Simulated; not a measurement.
Before relaxation, 1 SiCl4 a cell, upright, over a hollow O-O site (MgO, Fm-3m (No. 225), (1 0 0) face):

```yaml
crystal:
  lattice:
    - [5.95062, 0.00000, 0.00000]
    - [0.00000, 5.95062, 0.00000]
    - [0.00000, 0.00000, 26.65558]
  atoms:
    - { symbol: Mg, position: [0.25000, 0.25000, 0.30012] }
    - { symbol: Mg, position: [0.25000, 0.75000, 0.30012] }
    - { symbol: Mg, position: [0.75000, 0.25000, 0.30012] }
    - { symbol: Mg, position: [0.75000, 0.75000, 0.30012] }
    - { symbol: O, position: [0.50000, 0.50000, 0.30012] }
    - { symbol: O, position: [0.50000, 0.00000, 0.30012] }
    - { symbol: O, position: [0.00000, 0.50000, 0.30012] }
    - { symbol: O, position: [0.00000, 0.00000, 0.30012] }
    - { symbol: Mg, position: [0.50000, 0.50000, 0.37905] }
    - { symbol: Mg, position: [0.50000, 0.00000, 0.37905] }
    - { symbol: Mg, position: [0.00000, 0.50000, 0.37905] }
    - { symbol: Mg, position: [0.00000, 0.00000, 0.37905] }
    - { symbol: O, position: [0.75000, 0.75000, 0.37905] }
    - { symbol: O, position: [0.75000, 0.25000, 0.37905] }
    - { symbol: O, position: [0.25000, 0.75000, 0.37905] }
    - { symbol: O, position: [0.25000, 0.25000, 0.37905] }
    - { symbol: Mg, position: [0.75000, 0.75000, 0.45831] }
    - { symbol: Mg, position: [0.75000, 0.25000, 0.45831] }
    - { symbol: Mg, position: [0.25000, 0.75000, 0.45831] }
    - { symbol: Mg, position: [0.25000, 0.25000, 0.45831] }
    - { symbol: O, position: [0.00000, 0.00000, 0.45809] }
    - { symbol: O, position: [0.00000, 0.50000, 0.45809] }
    - { symbol: O, position: [0.50000, 0.00000, 0.45809] }
    - { symbol: O, position: [0.50000, 0.50000, 0.45809] }
    - { symbol: Mg, position: [0.00000, 0.00000, 0.53673] }
    - { symbol: Mg, position: [0.00000, 0.50000, 0.53673] }
    - { symbol: Mg, position: [0.50000, 0.00000, 0.53673] }
    - { symbol: Mg, position: [0.50000, 0.50000, 0.53673] }
    - { symbol: O, position: [0.25000, 0.25000, 0.53862] }
    - { symbol: O, position: [0.25000, 0.75000, 0.53862] }
    - { symbol: O, position: [0.75000, 0.25000, 0.53862] }
    - { symbol: O, position: [0.75000, 0.75000, 0.53862] }
    - { symbol: Si, position: [0.27804, 0.26661, 0.67863] }
    - { symbol: Cl, position: [0.29466, 0.98858, 0.72260] }
    - { symbol: Cl, position: [0.26142, 0.54466, 0.72260] }
    - { symbol: Cl, position: [0.00000, 0.25000, 0.63466] }
    - { symbol: Cl, position: [0.55609, 0.28322, 0.63466] }
```

Theory: DFT PBE+D3(BJ), scalar-relativistic, plane waves, PAW. Settings: cutoff 420 eV, Γ-centred mesh 3×3×1 on the computed 37-atom cell, Gaussian smearing of 0.05 eV; no spin polarisation. The cell repeats along c with a dipole correction in the vacuum.

Atoms 1, 2, 3, 4, 5, 6, 7, 8, 9, 10, 11, 12, 13, 14, 15, 16 (counted from 1) are held. The cell is fixed. Force threshold 0.04 eV/Å.

**Question.** Where does it end?

**Answer.** The energy falls by 1.123 eV in 21 steps, to:

```yaml
crystal:
  lattice:
    - [5.95062, 0.00000, 0.00000]
    - [0.00000, 5.95062, 0.00000]
    - [0.00000, 0.00000, 26.65558]
  atoms:
    - { symbol: Mg, position: [0.25000, 0.25000, 0.30012] }
    - { symbol: Mg, position: [0.25000, 0.75000, 0.30012] }
    - { symbol: Mg, position: [0.75000, 0.25000, 0.30012] }
    - { symbol: Mg, position: [0.75000, 0.75000, 0.30012] }
    - { symbol: O, position: [0.50000, 0.50000, 0.30012] }
    - { symbol: O, position: [0.50000, 0.00000, 0.30012] }
    - { symbol: O, position: [0.00000, 0.50000, 0.30012] }
    - { symbol: O, position: [0.00000, 0.00000, 0.30012] }
    - { symbol: Mg, position: [0.50000, 0.50000, 0.37905] }
    - { symbol: Mg, position: [0.50000, 0.00000, 0.37905] }
    - { symbol: Mg, position: [0.00000, 0.50000, 0.37905] }
    - { symbol: Mg, position: [0.00000, 0.00000, 0.37905] }
    - { symbol: O, position: [0.75000, 0.75000, 0.37905] }
    - { symbol: O, position: [0.75000, 0.25000, 0.37905] }
    - { symbol: O, position: [0.25000, 0.75000, 0.37905] }
    - { symbol: O, position: [0.25000, 0.25000, 0.37905] }
    - { symbol: Mg, position: [0.74985, 0.74957, 0.45837] }
    - { symbol: Mg, position: [0.74994, 0.24994, 0.45833] }
    - { symbol: Mg, position: [0.24979, 0.74965, 0.45841] }
    - { symbol: Mg, position: [0.24996, 0.25000, 0.45828] }
    - { symbol: O, position: [0.99956, 0.99997, 0.45807] }
    - { symbol: O, position: [0.99958, 0.49962, 0.45819] }
    - { symbol: O, position: [0.50022, 0.99975, 0.45803] }
    - { symbol: O, position: [0.50020, 0.49981, 0.45817] }
    - { symbol: Mg, position: [0.00029, 0.99931, 0.53660] }
    - { symbol: Mg, position: [0.00017, 0.49990, 0.53702] }
    - { symbol: Mg, position: [0.49953, 0.99982, 0.53646] }
    - { symbol: Mg, position: [0.49931, 0.49927, 0.53699] }
    - { symbol: O, position: [0.25090, 0.24920, 0.53833] }
    - { symbol: O, position: [0.24893, 0.75032, 0.53820] }
    - { symbol: O, position: [0.74975, 0.24892, 0.53881] }
    - { symbol: O, position: [0.74945, 0.74983, 0.53905] }
    - { symbol: Si, position: [0.25412, 0.38354, 0.69395] }
    - { symbol: Cl, position: [0.43591, 0.11837, 0.71982] }
    - { symbol: Cl, position: [0.13230, 0.56504, 0.75278] }
    - { symbol: Cl, position: [0.99064, 0.27138, 0.65217] }
    - { symbol: Cl, position: [0.45732, 0.58432, 0.65171] }
```

The end is the local minimum or symmetric point that this start leads to. The slab is only 6.3 Å thick, so the energy isn't converged with thickness.

Wall times: PBE+D3(BJ) cell relaxation (2 atoms), 1.9 s; PBE+D3(BJ) relaxation (2 runs, 32 to 37 atoms), 41 s to 5.5 min each. They ran on 4 threads of Arm Neoverse V2 or Intel Xeon 6975P-C (Granite Rapids). Launch command: `dft run input.yaml --threads 4 --pin off --max-ram 10240MiB --backend cpu --events-out ev --progress --plain --runs-dir out`. Each time covers all that its run computed. The hosts were shared, so the times are rough. The program was a development build.
